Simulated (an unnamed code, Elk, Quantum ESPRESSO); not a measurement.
# KI: programs and potentials compared

```
CELL_PARAMETERS angstrom
0.00000 3.53277 3.53277
3.53277 0.00000 3.53277
3.53277 3.53277 0.00000
ATOMIC_POSITIONS crystal
I 0.50000 0.50000 0.50000
K 0.00000 0.00000 0.00000
```

Alike in all runs: task equation of state; functional PBEsol; k mesh 7 × 7 × 7; occupations fermi-dirac, width 0.05 eV; no spin polarisation; no spin-orbit coupling.

```json
{"program and potentials": "Quantum ESPRESSO, PseudoDojo 0.4.1 SR PBEsol standard", "plane-wave cutoff (eV)": "1007", "notes": "-", "equilibrium volume (Å³/atom)": "42.99", "bulk modulus (GPa)": "12.2"}
{"program and potentials": "unnamed code, all-electron LAPW, scalar-relativistic", "plane-wave cutoff (eV)": "-", "notes": "-", "equilibrium volume (Å³/atom)": "43.00", "bulk modulus (GPa)": "12.2"}
{"program and potentials": "Elk, all-electron APW+lo, large basis", "plane-wave cutoff (eV)": "-", "notes": "-", "equilibrium volume (Å³/atom)": "43.01", "bulk modulus (GPa)": "12.2"}
```

The equilibrium volume spans 42.99 (Quantum ESPRESSO, PseudoDojo 0.4.1 SR PBEsol standard) to 43.01 Å³/atom (Elk, all-electron APW+lo, large basis), with all-electron results at 43.00 to 43.01. All agree on the bulk modulus.

The functional is the same throughout but for its coding, so the spread measures potentials, basis and numerics; runs on potential files found faulty are left out.

Wall-clock times with 2 atoms in the input: PBEsol equation of state in the unnamed code, 18 s on one thread of Intel Xeon Platinum 8488C (Sapphire Rapids). Time covers all that its run computed. The hosts were shared with other jobs. The unnamed code was a development build. The version of Quantum ESPRESSO was 7.5.
